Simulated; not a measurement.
**CuTe (Pmmn): electronic heat capacity and spin susceptibility from the density of states**

Level of theory: DFT PBEsol, scalar-relativistic, plane waves, PAW.

Cutoff 420 eV; k points 14×10×6 on the computed 4-atom cell (Γ-centred); Gaussian smearing, width 0.10 eV; no spin polarisation.

Relaxed cell: Pmmn, a = 3.208 Å, b = 3.921 Å, c = 7.038 Å, α = 90.00°, β = 90.00°, γ = 90.00°, 4 atoms in the primitive cell. Whether it is the stable form of this composition wasn't checked.

The density of states at the Fermi level is 1.431 states/eV in the cell of 4 atoms (2 formula units; both spins, tetrahedra on a 21×15×9 mesh).

What Sommerfeld coefficient and Pauli susceptibility does this give?

Per formula unit N(E_F) = 0.716 states/eV. γ = (π²/3) k_B² N(E_F) N_A = 2.357 mJ/(mol K²) per state/eV, so γ = 1.7 mJ/(mol K²), a mole of formula units. χ_P = μ_B² N(E_F) N_A = 3.23×10⁻⁵ emu/mol per state/eV gives 2.3×10⁻⁵ emu/mol. This is the bare band result: a measured γ of the same phase is as a rule larger by a factor 1 + λ from phonons and spin fluctuations, the spin part of χ is larger by the Stoner factor, and a measured χ also holds orbital and core terms. N(E_F) at one energy is sensitive to the mesh where the density of states has sharp peaks.

Spin-orbit coupling is left out, which matters for the bands of heavy elements. The cell holds layers, and where no dispersion correction was added their binding is poorly described.

A run of the PBEsol single point behind this (4 atoms in its input) took 3.2 min of wall time on one thread of Arm Neoverse V1, with a peak memory of 1.2 GiB. Launch command: `dft run input.yaml --threads 1 --pin off --max-ram 2560MiB --backend cpu --events-out ev --progress --plain --runs-dir out`. The host was shared, so the time is rough. The program was a development build.
